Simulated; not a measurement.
# MgO2 (Pa-3): settings compared

Aim: see how the results for MgO2 move with the level of theory and the settings. Levels: r2SCAN, PBE. Tasks: single point, equation of state, band structure.

Program: an electronic-structure code. These are calculated values, not measurements. Logs are shortened: lines on timing, memory, paths and dates and some standing lists are left out, and cuts for length are marked.

**1. Starting point**

The structure is cubic, space group Pa-3 (No. 205). Conventional cell: a = 4.829 Å, b = 4.829 Å, c = 4.829 Å, α = 90.00°, β = 90.00°, γ = 90.00°. Mg (site symmetry -3) has 6 O at 2.07 Å as nearest neighbours. Around O (site symmetry 3) lie 1 O at 1.50 Å.

The cell is a database's computed one.

**2. Single point, r2SCAN, 8.82 Å³/atom (volume scaled by 0.94)**

Input file input.yaml:

```yaml
crystal:
  lattice:
    - [4.7300417, 0.0, 0.0]
    - [0.0, 4.7300417, 0.0]
    - [0.0, 0.0, 4.7300417]
  atoms:
    - { symbol: Mg, position: [0.0, 0.0, 0.0] }
    - { symbol: Mg, position: [0.5, 0.0, 0.5] }
    - { symbol: Mg, position: [0.5, 0.5, 0.0] }
    - { symbol: Mg, position: [0.0, 0.5, 0.5] }
    - { symbol: O, position: [0.58942444, 0.91057556, 0.08942444] }
    - { symbol: O, position: [0.91057556, 0.08942444, 0.58942444] }
    - { symbol: O, position: [0.08942444, 0.58942444, 0.91057556] }
    - { symbol: O, position: [0.41057556, 0.41057556, 0.41057556] }
    - { symbol: O, position: [0.58942444, 0.58942444, 0.58942444] }
    - { symbol: O, position: [0.91057556, 0.41057556, 0.08942444] }
    - { symbol: O, position: [0.08942444, 0.91057556, 0.41057556] }
    - { symbol: O, position: [0.41057556, 0.08942444, 0.91057556] }
hamiltonian:
  xc: r2scan
  pseudopotentials: { kind: paw }
kpoints:
  mp_grid: { grid: [6, 6, 6] }
scf:
  occupations: { method: fermi_dirac, width: 0.05 }
output:
  forces: true
  stress: true
  eigenvalues: true
```

Potentials or basis: built-in PAW.

Command:

```console
> dft run input.yaml --threads 2 --pin off --max-ram 5120MiB --backend cpu --events-out ev --progress --plain --runs-dir out
```

Log:

```text
Warning: RAYON_NUM_THREADS=2 ignored (pool sized by the plan → 2); use --threads N
Engine: dft, x86_64-unknown-linux-gnu
Pseudopotentials: kind: paw
Pseudopotential: Mg, paw, valence charge 10, recommended cutoff 500 eV (meta_gga), Mg.paw
Pseudopotential: O, paw, valence charge 6, recommended cutoff 500 eV (meta_gga), O.paw
Functional definition: r2SCAN
  parameter k0 = 0.174
  parameter k1 = 0.065
  parameter a1 = 4.9479
  exchange = r2scan_x(k0 = k0, k1 = k1, a1 = a1)
  correlation = r2scan_c
Crystal: 12 atoms, lattice volume = 105.827 Å³
Basis set: ecut = 500 eV, 2721 PW (Γ), exchange–correlation on 144×144×144 points (64 copies of the dense FFT grid, shifted against one another)
Bands: 56, of which v1, the nominal top of the filled ones, is band 44 counted from 1 (43 counted from 0)
Symmetry: 24 space group operations
Space group: Pa-3 (ITA 205), of the structure as read, at distance tolerance 4.7e-5 Å
k-points: 24 of 216
Non-local potential: Mg, projectors of the file, l = 0: 3, l = 1: 2, l = 2: 1
Non-local potential: O, projectors of the file, l = 0: 2, l = 1: 2, l = 2: 1
PAW form: soft (Blöchl's): semilocal exchange-correlation on the pseudo side does not see the compensation charge
PAW frozen core: Mg, regenerated for the run's functional (the file was generated under x = pbe(κ = 0.804, μ = 0.2195149727645171), c = pbe(β = 0.06672455060314922))
PAW frozen core: O, regenerated for the run's functional (the file was generated under x = pbe(κ = 0.804, μ = 0.2195149727645171), c = pbe(β = 0.06672455060314922))
PAW one-centre angular grid: Mg, 302 points (default); XC on 224 Gauss nodes
PAW one-centre angular grid: O, 302 points (default); XC on 160 Gauss nodes
Initial density: superposition of atomic densities (neutral atoms: chi_scale 0, normalization atom), corrected by the library's trained network
Initial wavefunctions: pseudopotential atomic-orbital guess
Functional: x = r2scan, c = r2scan; τ floored in thin density (d = 2e-4 eV/Å³)
SCF iter   1: F=—  HF=-12255.370812 eV  |F-HF|=—  |Δ(HF+E_count)|=         —  Δρ=9.37e-3  dr2=2.72e-2  dr2_τ=6.14e-1  ethr=1.77e-3  ⟨swp⟩=6.3  Hψ=5667  notcnv=0  defer=12
preconditioner: auto → Resta (q_TF=auto, 2.646 Å⁻¹)  ε∞=3.3  [insulator: Δε(μ)=4.996 eV  Ē_g=17.809 eV  σ=0.050 eV  W_gap=1.00  n_scr=26 (ndim 8)  ℏωp=27.0 eV  f_vac=0.000  D(μ)=0.00/eV (n_scr^D=0)  ε∞_Penn≈3.3]
SCF iter   2: F=—  HF=-12255.702008 eV  |F-HF|=—  |Δ(HF+E_count)|=   3.31e-1  Δρ=4.20e-3  dr2=7.33e-3  dr2_τ=9.54e-4  ethr=3.09e-5  ⟨swp⟩=2.0  Hψ=2715  notcnv=0  defer=189
SCF iter   3: F=—  HF=-12255.703935 eV  |F-HF|=—  |Δ(HF+E_count)|=   1.93e-3  Δρ=1.51e-3  dr2=1.07e-3  dr2_τ=1.74e-4  ethr=8.33e-6  ⟨swp⟩=2.9  Hψ=2216  notcnv=0  defer=117
automatic band count: iteration 3 solves 53 bands in place of 56: the levels show a gap, and the empty bands left out lie too high to hold charge; the band table lists the bands solved (type scf.n_extra_bands for more)
SCF iter   4: F=—  HF=-12255.704364 eV  |F-HF|=—  |Δ(HF+E_count)|=   4.29e-4  Δρ=2.55e-4  dr2=6.83e-5  dr2_τ=5.01e-6  ethr=1.21e-6  ⟨swp⟩=1.1  Hψ=1162  notcnv=0  defer=117
SCF iter   5: F=—  HF=-12255.704373 eV  |F-HF|=—  |Δ(HF+E_count)|=   9.09e-6  Δρ=5.79e-5  dr2=2.69e-6  dr2_τ=3.03e-7  ethr=7.77e-8  ⟨swp⟩=2.7  Hψ=1853  notcnv=0  defer=117
SCF iter   6: F=-12255.704374 eV  HF=-12255.704374 eV  |F-HF|=1.30e-8  |Δ(HF+E_count)|=   6.96e-7  Δρ=8.78e-6  dr2=6.08e-8  dr2_τ=7.68e-9  ethr=1.14e-10  ⟨swp⟩=9.9  Hψ=6455  notcnv=0
SCF 1 converged in 6 iterations: F = -12255.704374 eV  dr2 = 6.08e-8
SCF converged after 6 iterations
Free energy (F): -12255.704374 eV
Harris-Foulkes:  -12255.704374 eV  (|F-HF|=1.30e-8)
Internal energy: -12255.704374 eV  (E = F + TS)
E sigma→0 (E₀):  -12255.704374 eV
Fermi energy:    9.867783 eV
--- Per-component energies (eV) ---
  E_band       = -1347.639184
  E_kinetic    = 1729.006931
  E_local      = -7840.647163  (includes V_loc(G=0)·N_el)
  E_nonlocal   = 764.958916
  E_hartree    = 2703.750265
  E_xc         = -701.839645
  E_vxc        = -1013.007057  (∫ρ·V_xc dr)
  E_paw        = -2461.373054  (= ΣΔE_a)
  E_vpaw       = -461.192143  (= ΣTr[D̂ρ^β])
  E_aug_tail   = 0.007953  (compensation charges beyond the density's cutoff)
  E_vtau       = 65.721764  (kinetic-family band-sum trace: ∫τ·v_τ [+ j·A + Jᵃ·Aᵃ] dr)
  E_ewald      = -6449.208216
  E_core_change = -0.360360  (= ΣΔE_core)
  E_smearing   = -0.000000  (= −TS)
  E_closure    = -0.000000  (closes the sum)
  Σ components = -12255.704374   (vs F -12255.704374, Δ=0.00e0)
--- Forces (eV/Å), atoms counted from 1 ---
  atom   1  Mg     0.00000000    -0.00000000     0.00000000
  atom   2  Mg     0.00000000    -0.00000000    -0.00000000
  atom   3  Mg     0.00000000    -0.00000000    -0.00000000
  atom   4  Mg     0.00000000    -0.00000000    -0.00000000
  atom   5  O      0.12910986    -0.12910986     0.12910986
  atom   6  O     -0.12910986     0.12910986     0.12910986
  atom   7  O      0.12910986     0.12910986    -0.12910986
  atom   8  O     -0.12910986    -0.12910986    -0.12910986
  atom   9  O      0.12910986     0.12910986     0.12910986
  atom  10  O     -0.12910986    -0.12910986     0.12910986
  atom  11  O      0.12910986    -0.12910986    -0.12910986
  atom  12  O     -0.12910986     0.12910986    -0.12910986
  max |Σ_I F_I| component: 1.67e-16 eV/Å
--- Stress (GPa, compression-positive) ---
       11.073424       0.000000       0.000000
        0.000000      11.073424       0.000000
        0.000000       0.000000      11.073424
  P = ⅓ Tr σ = 11.0734 GPa (110.734 kbar)
--- Band table (eV; the first three rows and the last of 24) ---
  k-point 0: bands = ["-67.6623", "-67.6600", "-67.6600", "-67.6600", "-32.8015", "-32.8015", "-32.8015", "-32.7904", "-32.7839", "-32.7839", "-32.7839", "-32.7813", "-32.7813", "-32.7728", "-32.7728", "-32.7728", "-15.2724", "-14.3843", "-14.3843", "-14.3843", "-8.2333", "-8.2333", "-8.2333", "-7.7527", "1.2923", "1.6511", "1.6511", "1.6511", "1.8001", "1.8001", "1.8001", "2.7506", "2.7506", "3.8408", "3.8408", "3.8408", "5.3954", "5.3954", "5.3954", "6.8363", "6.8363", "6.8363", "7.3798", "7.3798", "13.0328", "13.1113", "13.1113", "13.1113", "15.4552", "19.5938", "19.5938", "19.5938", "20.9353"]
  k-point 1: bands = ["-67.6621", "-67.6601", "-67.6599", "-67.6599", "-32.8004", "-32.8004", "-32.7999", "-32.7902", "-32.7850", "-32.7842", "-32.7831", "-32.7823", "-32.7810", "-32.7749", "-32.7735", "-32.7735", "-15.2131", "-14.4432", "-14.3764", "-14.3763", "-8.2342", "-8.2320", "-8.2130", "-7.7980", "1.1013", "1.1686", "1.4215", "1.5617", "1.9849", "2.0465", "2.3771", "2.6213", "2.8574", "3.6528", "3.6842", "3.8571", "5.5535", "5.6190", "5.6469", "6.8128", "6.8309", "6.9207", "7.2903", "7.3711", "12.8545", "12.9809", "13.0094", "13.0595", "15.9002", "19.5880", "19.6100", "19.6220", "20.5288"]
  k-point 2: bands = ["-67.6617", "-67.6605", "-67.6599", "-67.6599", "-32.7972", "-32.7971", "-32.7952", "-32.7904", "-32.7882", "-32.7849", "-32.7846", "-32.7812", "-32.7807", "-32.7800", "-32.7756", "-32.7755", "-15.0504", "-14.6052", "-14.3605", "-14.3604", "-8.2342", "-8.2305", "-8.1497", "-7.9116", "0.8115", "0.8281", "1.2493", "1.3849", "2.2632", "2.3271", "2.4290", "2.9209", "3.0408", "3.3572", "3.3820", "3.8183", "5.9721", "6.0718", "6.1077", "6.7359", "6.7648", "6.9968", "7.0943", "7.3338", "12.5236", "12.6966", "12.9532", "12.9606", "16.8276", "18.9104", "19.5558", "19.5888", "20.5454"]
  k-point 23: bands = ["-67.6605", "-67.6605", "-67.6605", "-67.6605", "-32.8072", "-32.8072", "-32.8072", "-32.8072", "-32.7771", "-32.7771", "-32.7771", "-32.7771", "-32.7754", "-32.7754", "-32.7754", "-32.7754", "-14.5231", "-14.5231", "-14.5231", "-14.5231", "-8.2991", "-8.2991", "-8.2991", "-8.2991", "1.5638", "1.5638", "1.5638", "1.5638", "1.6665", "1.6665", "1.6665", "1.6665", "3.7290", "3.7290", "3.7290", "3.7290", "6.6334", "6.6334", "6.6334", "6.6334", "6.8075", "6.8075", "6.8075", "6.8075", "13.0039", "13.0039", "13.0039", "13.0039", "18.2756", "18.2756", "18.2756", "18.2756", "20.6621"]
```

Wall time 2.6 s (2 threads of AMD EPYC 9R45 (Zen 5), shared host); peak memory 0.69 GiB.

Results:

```yaml
Free_energy: -12255.7044 eV
Pressure: 11.1 GPa
Largest_force: 0.224 eV/Å
Band_gap_on_the_k_mesh: 5.03 eV, indirect (least direct gap 5.19 eV)
```

Caveat: the PAW data sets come from PBE, with cores solved anew for the run's functional, which leaves a small shift of forces and pressure.

**3. Single point, r2SCAN, 9.01 Å³/atom (volume scaled by 0.96)**

input.yaml, as its differences from that of step 2:

```diff
@@ -2,5 +2,5 @@
   lattice:
-    - [4.7300417, 0.0, 0.0]
-    - [0.0, 4.7300417, 0.0]
-    - [0.0, 0.0, 4.7300417]
+    - [4.7633529503, 0.0, 0.0]
+    - [0.0, 4.7633529503, 0.0]
+    - [0.0, 0.0, 4.7633529503]
   atoms:
```

Potentials or basis: built-in PAW.

Command:

```console
> dft run input.yaml --threads 2 --pin off --max-ram 5120MiB --backend cpu --events-out ev --progress --plain --runs-dir out
```

Wall time 2.7 s (2 threads of AMD EPYC 9R45 (Zen 5), shared host); peak memory 0.69 GiB.

Results (log left out):

```yaml
Free_energy: -12255.8313 eV
Pressure: 7.1 GPa
Largest_force: 0.069 eV/Å
Band_gap_on_the_k_mesh: 4.90 eV, indirect (least direct gap 5.05 eV)
```

Caveat: the PAW data sets come from PBE, with cores solved anew for the run's functional, which leaves a small shift of forces and pressure.

**4. Single point, r2SCAN, 9.19 Å³/atom (volume scaled by 0.98)**

input.yaml, as its differences from that of step 3:

```diff
@@ -2,5 +2,5 @@
   lattice:
-    - [4.7633529503, 0.0, 0.0]
-    - [0.0, 4.7633529503, 0.0]
-    - [0.0, 0.0, 4.7633529503]
+    - [4.7962046984, 0.0, 0.0]
+    - [0.0, 4.7962046984, 0.0]
+    - [0.0, 0.0, 4.7962046984]
   atoms:
```

Command:

```console
> dft run input.yaml --threads 2 --pin off --max-ram 5120MiB --backend cpu --events-out ev --progress --plain --runs-dir out
```

Wall time 2.8 s (2 threads of AMD EPYC 9R45 (Zen 5), shared host); peak memory 0.69 GiB.

It converged, with:

| Property | Result |
| --- | --- |
| Free energy | -12255.9044 eV |
| Pressure | 3.4 GPa |
| Largest force | 0.076 eV/Å |
| Band gap on the k mesh | 4.77 eV, indirect (least direct gap 4.91 eV) |

Caveat: the PAW data sets come from PBE, with cores solved anew for the run's functional, which leaves a small shift of forces and pressure.

**5. Single point, r2SCAN, 9.38 Å³/atom**

input.yaml, as its differences from that of step 4:

```diff
@@ -2,5 +2,5 @@
   lattice:
-    - [4.7962046984, 0.0, 0.0]
-    - [0.0, 4.7962046984, 0.0]
-    - [0.0, 0.0, 4.7962046984]
+    - [4.82861247, 0.0, 0.0]
+    - [0.0, 4.82861247, 0.0]
+    - [0.0, 0.0, 4.82861247]
   atoms:
@@ -29 +29,5 @@
   eigenvalues: true
+  write_density: true
+  write_potential: true
+  elf: true
+  volumetric_format: npy
```

Command:

```console
> dft run input.yaml --threads 2 --pin off --max-ram 5120MiB --backend cpu --events-out ev --progress --plain --runs-dir out
```

Run time: 3.5 s. Hardware: 2 threads of AMD EPYC 9R45 (Zen 5), shared host; peak memory 0.69 GiB.

The run converged. Its results:

| Property | Result |
| --- | --- |
| Free energy | -12255.9293 eV |
| Pressure | 0.2 GPa |
| Largest force | 0.210 eV/Å |
| Band gap on the k mesh | 4.65 eV, indirect (least direct gap 4.78 eV) |

Caveat: the PAW data sets come from PBE, with cores solved anew for the run's functional, which leaves a small shift of forces and pressure.

**6. Single point, r2SCAN, 9.57 Å³/atom (volume scaled by 1.02)**

input.yaml, as its differences from that of step 5:

```diff
@@ -2,5 +2,5 @@
   lattice:
-    - [4.82861247, 0.0, 0.0]
-    - [0.0, 4.82861247, 0.0]
-    - [0.0, 0.0, 4.82861247]
+    - [4.860590968, 0.0, 0.0]
+    - [0.0, 4.860590968, 0.0]
+    - [0.0, 0.0, 4.860590968]
   atoms:
@@ -29,5 +29 @@
   eigenvalues: true
-  write_density: true
-  write_potential: true
-  elf: true
-  volumetric_format: npy
```

Potentials or basis: built-in PAW.

Command:

```console
> dft run input.yaml --threads 2 --pin off --max-ram 5120MiB --backend cpu --events-out ev --progress --plain --runs-dir out
```

Wall time 2.7 s (2 threads of AMD EPYC 9R45 (Zen 5), shared host); peak memory 0.7 GiB.

The run converged. Its results:

```
Free energy            : -12255.9104 eV
Pressure               : -2.8 GPa
Largest force          : 0.336 eV/Å
Band gap on the k mesh : 4.53 eV, indirect (least direct gap 4.65 eV)
```

Caveat: the PAW data sets come from PBE, with cores solved anew for the run's functional, which leaves a small shift of forces and pressure.

**7. Single point, r2SCAN, 9.76 Å³/atom (volume scaled by 1.04)**

input.yaml, as its differences from that of step 6:

```diff
@@ -2,5 +2,5 @@
   lattice:
-    - [4.860590968, 0.0, 0.0]
-    - [0.0, 4.860590968, 0.0]
-    - [0.0, 0.0, 4.860590968]
+    - [4.8921541314, 0.0, 0.0]
+    - [0.0, 4.8921541314, 0.0]
+    - [0.0, 0.0, 4.8921541314]
   atoms:
```

Command:

```console
> dft run input.yaml --threads 2 --pin off --max-ram 5120MiB --backend cpu --events-out ev --progress --plain --runs-dir out
```

Wall time 2.8 s (2 threads of AMD EPYC 9R45 (Zen 5), shared host); peak memory 0.7 GiB.

Results (log left out):

| Quantity | Value |
| --- | --- |
| Free energy | -12255.8521 eV |
| Pressure | -5.5 GPa |
| Largest force | 0.452 eV/Å |
| Band gap on the k mesh | 4.42 eV, indirect (least direct gap 4.53 eV) |

Caveat: the PAW data sets come from PBE, with cores solved anew for the run's functional, which leaves a small shift of forces and pressure.

**8. Single point, r2SCAN, 9.94 Å³/atom (volume scaled by 1.06)**

input.yaml, as its differences from that of step 7:

```diff
@@ -2,5 +2,5 @@
   lattice:
-    - [4.8921541314, 0.0, 0.0]
-    - [0.0, 4.8921541314, 0.0]
-    - [0.0, 0.0, 4.8921541314]
+    - [4.9233151889, 0.0, 0.0]
+    - [0.0, 4.9233151889, 0.0]
+    - [0.0, 0.0, 4.9233151889]
   atoms:
```

Command:

```console
> dft run input.yaml --threads 2 --pin off --max-ram 5120MiB --backend cpu --events-out ev --progress --plain --runs-dir out
```

Run time: 2.8 s. Hardware: 2 threads of AMD EPYC 9R45 (Zen 5), shared host; peak memory 0.69 GiB.

Results (log left out):

```yaml
Free_energy: -12255.7582 eV
Pressure: -7.9 GPa
Largest_force: 0.562 eV/Å
Band_gap_on_the_k_mesh: 4.31 eV, indirect (least direct gap 4.42 eV)
```

Caveat: the PAW data sets come from PBE, with cores solved anew for the run's functional, which leaves a small shift of forces and pressure.

**9. Equation of state, r2SCAN**

Potentials or basis: built-in PAW.

No new run: the results of the series are fitted here.

What came out:

- Equilibrium volume: 9.39 Å³/atom
- Bulk modulus at fixed shape and positions: 155 GPa
- Pressure derivative of the bulk modulus: 4.1

Energy against volume, from the lowest point:
```
volume (Å³/atom)  energy (meV/atom)
           8.819              18.74
           9.007               8.17
           9.194               2.08
           9.382               0.00
           9.569               1.58
           9.757               6.43
           9.945              14.26
```

Caveat: the cell was scaled at fixed shape and fractional positions, which overstates the stiffness of a crystal with free parameters, most of all of layers and chains; the PAW data sets were made with another functional, which shifts forces and pressure a little.

[end of part 1 of 2]
